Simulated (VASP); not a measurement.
# Cr (P6_3/mmc) in VASP: further runs

Aim: see how the results for Cr move with the level of theory and the settings. Levels: rev-vdW-DF2, PBEsol. Tasks: relaxation of cell and atoms, single point.

Program: VASP 6.6.1. These are calculated values, not measurements. Logs are shortened: lines on timing, memory, paths and dates and some standing lists are left out, and cuts for length are marked.

### Step 1. Starting point

It takes space group P6_3/mmc (No. 194, hexagonal). The conventional cell has a = 2.714 Å, b = 2.714 Å, c = 4.410 Å, α = 90.00°, β = 90.00°, γ = 120.00°. Cr (site symmetry -6m2) is surrounded by 12 Cr at 2.71 Å.

This isn't the form of Cr at room conditions, which is bcc.

### Step 2. Relaxation of cell and atoms, rev-vdW-DF2, collinear spin, ferromagnetic start

INCAR reads:

```
PREC = Accurate
ENCUT = 600
EDIFF = 1E-6
ISMEAR = -1
SIGMA = 0.05
LREAL = F
LASPH = T
NELM = 150
ALGO = Fast
ISIF = 3
LWAVE = F
LCHARG = F
ISPIN = 2
MAGMOM = 3 3
LORBIT = 11
LMAXMIX = 4
GGA = MK
LUSE_VDW = T
AGGAC = 0.0
PARAM1 = 0.1234
PARAM2 = 0.711357
ZAB_VDW = -1.8867
IBRION = 2
NSW = 60
EDIFFG = -0.005
```

KPOINTS reads:

```
regular mesh
0
Gamma
  8 8 5
```

POSCAR reads:

```
Cr
1.0
    2.7140000000      0.0000000000      0.0000000000
   -1.3570000000      2.3503929459      0.0000000000
    0.0000000000      0.0000000000      4.4100000000
Cr
2
Direct
    0.6666666667      0.3333333333      0.7500000000
    0.3333333333      0.6666666667      0.2500000000
```

Potentials or basis: VASP PAW PBE potentials, release 64 (Cr_pv).

Launch:

```
$ cat potpaw_PBE.64/Cr_pv/POTCAR > POTCAR
$ mpirun -np 1 vasp_std > vasp.out
```

OUTCAR:

```text
PREC = Accurate
   ENCUT = 600
   EDIFF = 1E-6
   ISMEAR = -1
   LREAL = F
   LASPH = T
   NELM = 150
   ISIF = 3
   ISPIN = 2
   LORBIT = 11
   GGA = MK
   IBRION = 2
   NSW = 60
   EDIFFG = -0.005

 ion  position               nearest neighbor table
   1  0.667  0.333  0.750-   2 2.71   2 2.71   2 2.71   2 2.71   2 2.71   2 2.71
   2  0.333  0.667  0.250-   1 2.71   1 2.71   1 2.71   1 2.71   1 2.71   1 2.71

  LATTYP: Found a hexagonal cell.
 ALAT       =     2.7140000000
 C/A-ratio  =     1.6249078850

  Lattice vectors:

 A1 = (   2.7140000000,   0.0000000000,   0.0000000000)
 A2 = (  -1.3570000000,   2.3503929459,   0.0000000000)
 A3 = (   0.0000000000,   0.0000000000,   4.4100000000)

Analysis of symmetry for initial positions (statically):
=====================================================================
 Subroutine PRICEL returns:
 Original cell was already a primitive cell.

 Routine SETGRP: Setting up the symmetry group for a
 hexagonal supercell.

 Subroutine GETGRP returns: Found 24 space group operations
 (whereof 12 operations were pure point group operations)
 out of a pool of 24 trial point group operations.

The static configuration has the point symmetry D_3d.
 The point group associated with its full space group is D_6h.

Analysis of symmetry for dynamics (positions and initial velocities):
=====================================================================
 Subroutine PRICEL returns:
 Original cell was already a primitive cell.

 Routine SETGRP: Setting up the symmetry group for a
 hexagonal supercell.

 Subroutine GETGRP returns: Found 24 space group operations
 (whereof 12 operations were pure point group operations)
 out of a pool of 24 trial point group operations.

The dynamic configuration has the point symmetry D_3d.
 The point group associated with its full space group is D_6h.

Analysis of structural, dynamic, and magnetic symmetry:
=====================================================================
 Subroutine PRICEL returns:
 Original cell was already a primitive cell.

 Routine SETGRP: Setting up the symmetry group for a
 hexagonal supercell.

 Subroutine GETGRP returns: Found 24 space group operations
 (whereof 12 operations were pure point group operations)
 out of a pool of 24 trial point group operations.

The overall configuration has the point symmetry D_3d.
 The point group associated with its full space group is D_6h.

 Subroutine INISYM returns: Found 24 space group operations
 (whereof 12 operations are pure point group operations),
 and found     1 'primitive' translations

----------------------------------------------------------------------------------------

                                     Primitive cell

  volume of cell :      28.1312
[... 100 lines left out ...]
   NELECT =      24.0000    total number of electrons
   NUPDOWN=      -1.0000    fix difference up-down
   EMIN   =  10.00;   EMAX   =-10.00  energy-range for DOS
   EFERMI =   0.00;   METHOD = LEGACY
   ISMEAR =    -1;   SIGMA  =   0.05  broadening in eV -4-tet -1-fermi 0-gaus
   EFERMI_NEDOS =   21; number of points for ismear=-14 and -15
   IALGO  =     68    algorithm
   IMIX   =      4    mixing-type and parameters
     AMIX     =   0.40;   BMIX     =  1.00
     AMIX_MAG =   1.60;   BMIX_MAG =  1.00
  volume/ion in A,a.u.               =      14.07        94.92
  Fermi-wavevector in a.u.,A,eV,Ry     =   1.552681  2.934142 32.801180  2.410819
  Thomas-Fermi vector in A             =   2.657021
   LORBIT       =     11    0 simple, 1 ext, 2 COOP (PROOUT), +10 PAW based schemes
   GGA     = MK    functional components
   LHFCALC =     F    Hartree Fock is set to
   AEXX    =    0.0000 exact exchange contribution
   IVDW_NL    =     1    kernel type
   BPARAM     = 6.3000
   IVDW    =     0    specifies the selected vdW correction
   LEPSILON=     F    determine dielectric tensor
   LRPA    =     F    only Hartree local field effects (RPA)
 conjugate gradient relaxation of ions
 spin polarized calculation
 RMM-DIIS sequential band-by-band and
  energy-cutoff  :      600.00
  volume of cell :       28.13
 maximum number of plane-waves:       966
 NGX is ok and might be reduce to    24
   NGX = 11   NGY = 11   NGZ = 17

--------------------------------------- Ionic step        1  -------------------------------------------

 number of electron      24.0000013 magnetization       1.6912905

 Free energy of the ion-electron system (eV)
  ---------------------------------------------------
  ext. energy  EPLUGINS =         0.00000000
  ---------------------------------------------------
  free energy    TOTEN  =       -12.49452977 eV

  energy without entropy =      -12.46026396  energy(sigma->0) =      -12.47739687

 E-fermi :   8.1457     XC(G=0): -12.6329

 val. band max:        8.1441628680   @ k =   0.2500  -0.0000   0.4000
 cond. band min:       8.1506063908   @ k =   0.1250  -0.0000   0.0000
 fundamental gap:      0.0064435229
 Fermi energy:         8.1457003956

 spin component 1

 k-point     1 :       0.0000    0.0000    0.0000
  band No.  band energies     occupation
      1     -35.1459      1.00000
      2     -34.7990      1.00000
      3     -34.7990      1.00000
      4     -34.7323      1.00000
      5     -34.7323      1.00000
      6     -34.6571      1.00000
[... 1162 lines left out ...]
  energy  without entropy=      -13.0285026886  energy(sigma->0) =      -13.04830014

Total vdW correction in eV:      3.4648308

[... ionic steps 4 to 20 ...]

--------------------------------------- Ionic step       21  -------------------------------------------

 number of electron      24.0000004 magnetization      -0.0000003

 number of electron      24.0000004 magnetization       0.0000001
[... 75 lines left out ...]
 number of electron      24.0000004 magnetization       0.0000005

 number of electron      24.0000004 magnetization      -0.0000006

 Free energy of the ion-electron system (eV)
  ---------------------------------------------------
  ext. energy  EPLUGINS =         0.00000000
  ---------------------------------------------------
  free energy    TOTEN  =       -13.15048055 eV

  energy without entropy =      -13.12162650  energy(sigma->0) =      -13.13605352

 E-fermi :  10.6772     XC(G=0): -13.7113

 val. band max:       10.6710469589   @ k =   0.5000  -0.0000   0.2000
 cond. band min:      10.6822995105   @ k =   0.3750   0.1250   0.2000
 fundamental gap:      0.0112525515
 Fermi energy:        10.6771618338

 spin component 1

 k-point     1 :       0.0000    0.0000    0.0000
  band No.  band energies     occupation
      1     -32.5524      1.00000
      2     -31.8267      1.00000
      3     -31.6255      1.00000
      4     -31.6255      1.00000
      5     -31.5573      1.00000
      6     -31.5573      1.00000
[... 1084 lines left out ...]
  energy  without entropy=      -13.1216264984  energy(sigma->0) =      -13.13605352

Total vdW correction in eV:      3.4596923

 reached required accuracy - stopping structural energy minimisation

 total charge

# of ion       s       p       d       tot
------------------------------------------
    1        0.430   6.376   4.274  11.080
    2        0.430   6.376   4.274  11.080
--------------------------------------------------
tot          0.859  12.753   8.548  22.160

 magnetization (x)

# of ion       s       p       d       tot
------------------------------------------
    1        0.000  -0.000  -0.000   0.000
    2        0.000  -0.000  -0.000   0.000
--------------------------------------------------
tot          0.000  -0.000  -0.000   0.000
```

CONTCAR:

```text
Cr
   1.00000000000000
     2.4629221064879951   -0.0000000000000000    0.0000000000000000
    -1.2314610532439976    2.1329531117820721    0.0000000000000000
    -0.0000000000000000    0.0000000000000000    4.4198620113658960
  Cr
     2
Direct
     0.6666666667000030    0.3333333332999970    0.7500000000000000
     0.3333333332999970    0.6666666667000030    0.2500000000000000

  0.00000000E+00  0.00000000E+00  0.00000000E+00
  0.00000000E+00  0.00000000E+00  0.00000000E+00
```

Run time: 12 min. Hardware: 1 thread of Intel Xeon Platinum 8488C (Sapphire Rapids), shared host; peak memory 0.36 GiB.

Results:

- Free energy: -13.1505 eV
- Relaxed volume: 11.61 Å³/atom
- Relaxed cell: a = 2.463 Å, b = 2.463 Å, c = 4.420 Å, α = 90.00°, β = 90.00°, γ = 120.00°
- Space group after relaxing (to 0.05 Å): P6_3/mmc (No. 194)
- Energy gained by relaxing: 328.0 meV/atom
- Ionic steps: 23
- Pressure after relaxing: 0.0 GPa
- Band gap on the k mesh: none (metal or under the smearing width)
- Net moment: 0.00 μB per cell
- Valence electrons inside the program's atomic spheres: Cr 11.08

The path:
| step | energy change (eV) | largest force (eV/Å) | pressure (GPa) | volume (Å³) |
| --- | --- | --- | --- | --- |
| 1 | 0.0000 | 0.0000 | -29.33 | 28.13 |
| 2 | 0.2729 | 0.0000 | 77.08 | 18.89 |
| 3 | -0.5736 | 0.0000 | -0.65 | 23.30 |
| 4 | -0.5743 | 0.0000 | -0.34 | 23.21 |
| 5 | -0.5736 | 0.0000 | 2.23 | 22.97 |
| 6 | -0.5745 | 0.0000 | 0.72 | 23.11 |
| 7 | -0.6266 | 0.0000 | 2.20 | 22.97 |
| 8 | -0.4999 | 0.0000 | 13.54 | 22.38 |
| 9 | -0.6475 | 0.0000 | 3.81 | 22.85 |
| 10 | -0.6493 | 0.0000 | 4.69 | 22.79 |
| 11 | -0.6358 | 0.0000 | -6.37 | 23.93 |
| 12 | -0.6552 | 0.0000 | 0.65 | 23.19 |
| 13 | -0.6558 | 0.0000 | -0.41 | 23.27 |
| 14 | -0.6559 | 0.0000 | -0.09 | 23.24 |
| 15 | -0.6559 | 0.0000 | -0.13 | 23.25 |
| 16 | -0.6559 | 0.0000 | -0.15 | 23.25 |
| 17 | -0.6559 | 0.0000 | -0.09 | 23.22 |
| 18 | -0.6559 | 0.0000 | 0.09 | 23.22 |
| 19 | -0.6560 | 0.0000 | -0.14 | 23.23 |
| 20 | -0.6560 | 0.0000 | 0.08 | 23.23 |
| 21 | -0.6560 | 0.0000 | -0.05 | 23.23 |
| 22 | -0.6560 | 0.0000 | -0.07 | 23.23 |
| 23 | -0.6560 | 0.0000 | 0.03 | 23.22 |

Final structure:
```
Cr
1.0
     2.46292    0.00000    0.00000
    -1.23146    2.13295    0.00000
     0.00000    0.00000    4.41986
Cr
2
Direct
  0.66667 0.33333 0.75000
  0.33333 0.66667 0.25000
```

Levels at points of the mesh, in eV from the Fermi level:
Spin up:
| k point | band 10 | band 11 | band 12 | band 13 | band 14 | band 15 |
| --- | --- | --- | --- | --- | --- | --- |
| (0.00, 0.00, 0.00) | -0.42 | -0.42 | -0.25 | -0.08 | -0.08 | 1.05 |
| (0.50, 0.00, 0.00) | -1.04 | -0.59 | -0.37 | -0.20 | 2.30 | 2.88 |
Spin down:
| k point | band 8 | band 9 | band 10 | band 11 | band 12 | band 13 | band 14 | band 15 | band 16 | band 17 |
| --- | --- | --- | --- | --- | --- | --- | --- | --- | --- | --- |
| (0.00, 0.00, 0.00) | -4.20 | -1.36 | -0.42 | -0.42 | -0.25 | -0.08 | -0.08 | 1.05 | 1.05 | 2.20 |
| (0.50, 0.00, 0.00) | -3.58 | -3.56 | -1.04 | -0.59 | -0.37 | -0.20 | 2.30 | 2.88 | 3.01 | 4.19 |

Caveat: the starting moments collapsed, and a magnetic state may lie lower; the volume moved by over 15 % at a fixed basis, so the end points are rough; the PAW data sets were made with another functional, which shifts forces and pressure a little.

### Step 3. Single point, PBEsol, collinear spin, ferromagnetic start

INCAR reads:

```
SYSTEM = Cr
ADDGRID = .FALSE.
ALGO = Normal
EDIFF = 1E-8
ENCUT = 900
GGA = PS
ISIF = 2
ISMEAR = 1
ISPIN = 2
LASPH = .TRUE.
LCHARG = .FALSE.
LMAXMIX = 4
LORBIT = 11
LREAL = .FALSE.
LWAVE = .FALSE.
MAGMOM = 3 3
NELM = 100
PREC = Accurate
SIGMA = 0.1
```

KPOINTS reads:

```
k-points
0
G
  20 20 11
  0 0 0
```

POSCAR is that of step 2.

Potentials or basis: VASP PAW PBE potentials, release 64 (Cr_pv).

Launch:

```
$ cat potpaw_PBE.64/Cr_pv/POTCAR > POTCAR
$ mpirun -np 1 vasp_std > vasp.out
```

It took 9.5 min on 1 thread of Intel Xeon Platinum 8488C (Sapphire Rapids), shared host; peak memory 0.55 GiB.

Results (log left out):

```
Free energy                                           : -18.8983 eV
Pressure                                              : -31.8 GPa
Band gap on the k mesh                                : none (metal or under the smearing width)
Net moment                                            : 1.84 μB per cell
Site moments                                          : Cr +0.85 μB
Valence electrons inside the program's atomic spheres : Cr 10.71
```

Stress tensor (GPa, compression positive):
```
-33.20   0.00   0.00
  0.00 -33.20   0.00
  0.00   0.00 -29.13
```

Levels at points of the mesh, in eV from the Fermi level:
Spin up:
```tsv
k point	band 11	band 12	band 13	band 14	band 15	band 16
(0.00, 0.00, 0.00)	-0.64	-0.32	-0.32	0.13	0.13	0.39
(0.50, 0.00, 0.00)	-0.83	-0.72	-0.25	1.53	1.64	1.70
```
Spin down:
```tsv
k point	band 9	band 10	band 11	band 12	band 13	band 14
(0.00, 0.00, 0.00)	0.01	0.09	0.09	0.48	0.48	0.69
(0.50, 0.00, 0.00)	-2.23	-0.75	-0.04	0.01	0.42	2.39
```

Caveat: the pressure on the cell as given is tens of GPa; the PAW data sets were made with another functional, which shifts forces and pressure a little.

### Step 4. Single point, PBEsol, collinear spin, ferromagnetic start

Changes to INCAR since step 3:

```diff
@@ -3,4 +3,4 @@
 ALGO = Normal
-EDIFF = 1E-8
-ENCUT = 900
+EDIFF = 1E-6
+ENCUT = 250
 GGA = PS
```

KPOINTS reads:

```
k-points
0
G
  10 10 6
  0 0 0
```

POSCAR is that of step 3.

Launch:

```
$ cat potpaw_PBE.64/Cr_pv/POTCAR > POTCAR
$ mpirun -np 1 vasp_std > vasp.out
```

Wall time 16 s (1 thread of Intel Xeon Platinum 8488C (Sapphire Rapids), shared host); peak memory 0.12 GiB.

The run converged, but a check on its numbers failed (symmetry, net force, bounds or a known fault of this set-up), so they aren't taken as properties of the crystal.

Caveat: the cutoff lies under the usual one of these potentials, so the numbers hold a large basis-set error; the pressure on the cell as given is tens of GPa; the PAW data sets were made with another functional, which shifts forces and pressure a little.

### Step 5. The reference run

An earlier run on the cell as given: functional PBE; potentials or basis VASP PAW PBE potentials, release 64 (Cr_pv); cutoff 520 eV; k mesh 11 × 11 × 6; occupations fermi-dirac, width 0.05 eV; collinear spin, ferromagnetic start; starting moments [3.0, 3.0] μB.

* Pressure: -25.5 GPa
* Band gap on the k mesh: none (metal or under the smearing width)
* Net moment: 1.77 μB per cell
* Site moments: Cr +0.82 μB
* Valence electrons inside the program's atomic spheres: Cr 10.72
